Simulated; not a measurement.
CsBr: the effect of functional

Crystal: CsBr.

```xyz
2
Lattice="4.3825 0.0000 0.0000 0.0000 4.3825 0.0000 0.0000 0.0000 4.3825" Properties=species:S:1:pos:R:3 pbc="T T T"
Cs    0.0000    0.0000    0.0000
Br    2.1913    2.1913    2.1913
```

The cell comes from a database or a generator and needn't be the stable form of this composition.

The cell isn't the ideal one: volume scaled by 1.04.

Alike in all runs:

| Quantity | Value |
| --- | --- |
| Program | unnamed code |
| Task | single point |
| Potentials or basis | all-electron LAPW, scalar-relativistic |
| Basis error allowed | 0.001 eV/atom |
| k mesh | 6 × 6 × 6 |
| Occupations | fermi-dirac, width 0.05 eV |
| Spin | no spin polarisation |

One run gave: gap on the mesh 4.09 eV; pressure -1.2 GPa. Which functional did it use?
A. r2SCAN
B. LDA
C. PBEsol

C.

```tsv
functional	cutoff	gap on the mesh (eV)	pressure (GPa)
LDA	97 eV (chosen from the basis error)	3.88	-2.3
PBEsol	97 eV (chosen from the basis error)	4.09	-1.2
r2SCAN	98 eV (chosen from the basis error)	5.02	-0.6
```

Caveats: spin-orbit coupling is left out, which moves the levels of the heavy elements.

A k mesh can miss the band edges.

Wall times with 2 atoms in the input: LDA single point, 4.2 s; PBEsol single point, 6.8 s; r2SCAN single point, 7 s. They ran on one thread of Intel Xeon at 2.7 GHz. This isn't a like-for-like benchmark. The hosts were shared, and the program was a development build.
